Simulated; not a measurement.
## GeF$_{4}$ (I-43m) under several functionals

Plane-wave DFT with scalar-relativistic PAW potentials. The same structure was relaxed (cell and atoms, symmetry kept) in separate runs at each level. No spin polarisation.

Problem. How do the levels PBE, PBE+D3(BJ), PBEsol compare?

Solution.
| level | cutoff (eV) | k mesh | V (Å³/atom) | a (Å) | gap (eV) |
| --- | --- | --- | --- | --- | --- |
| PBE+D3(BJ) | 420 | 6×6×6 | 17.365 | 5.579 | 5.48 |
| PBEsol | 420 | 6×6×6 | 17.779 | 5.623 | 5.67 |
| PBE | 420 | 6×6×6 | 19.853 | 5.834 | 5.69 |

The usual order of volumes, PBEsol < PBE, holds here (17.779, 19.853 Å³/atom). As a rule PBEsol, built on the gradient expansion of slowly varying densities, lies between LDA and PBE; PBE's stronger gradient term for exchange weakens bonds. Adding D3 to PBE changes the volume by -12.5 %; the term is attractive, so it pulls cells in, most where layers or molecules are weakly bound. Each gap belongs to its own cell, so it mixes the functional's effect with that of the volume; gaps are the least found on the k mesh or on a band path.

Wall time of the runs with 5 atoms in the input: PBE+D3(BJ) cell relaxation, 23 s on one thread; PBEsol cell relaxation, 28 s on 2 threads; PBE cell relaxation, 59 s on one thread. The processor wasn't recorded. The times give a sense of scale, and aren't a controlled comparison. The program was a development build.
